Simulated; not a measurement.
**Clamped-ion strain scan in HCl**

The calculation used DFT PBE+D3(BJ), scalar-relativistic, plane waves, PAW. Settings: plane waves to 420 eV, k-mesh 6×6×4 (Γ-centred), Gaussian smearing 0.05 eV. No spin polarisation. Energies are free energies at this smearing, counted from the undisturbed cell; pressure is positive in compression.

The starting cell (as given, not relaxed at this level; it stands at 2.8 GPa, and it needn't be the usual structure):

```yaml
crystal:
  lattice:
    - [2.91250, -2.52650, 0.00000]
    - [2.91250, 2.52650, 0.00000]
    - [0.00000, 0.00000, 5.37300]
  atoms:
    - { symbol: H, position: [0.91900, 0.08100, 0.83000] }
    - { symbol: H, position: [0.08100, 0.91900, 0.33000] }
    - { symbol: Cl, position: [0.75000, 0.25000, 0.00000] }
    - { symbol: Cl, position: [0.25000, 0.75000, 0.50000] }
```

The cell is strained by ε times the Voigt pattern (1, -1, 0, 0, 0, 0) (xx, yy, zz, yz, xz, xy; engineering shear) with fractional coordinates fixed.

```tsv
ε	ΔE (meV/atom)
-0.0400	-12.5
-0.0300	-10.5
-0.0200	-7.7
-0.0100	-4.2
0.0000	0.0
0.0100	5.0
0.0200	10.7
0.0300	17.1
0.0350	20.6
0.0400	24.3
```

Predict the gap on the mesh (eV) at each point.

```tsv
ε	gap on the mesh (eV)
-0.0400	5.64
-0.0300	5.69
-0.0200	5.74
-0.0100	5.79
0.0000	5.83
0.0100	5.88
0.0200	5.93
0.0300	5.98
0.0350	6.01
0.0400	6.03
```

Timing: 10 of the runs behind this (PBE+D3(BJ) single point; inputs of 4 atoms) took 3.2 to 3.4 s of wall time each (median 3.2 s), on one thread (processor not recorded). The program was a development build.
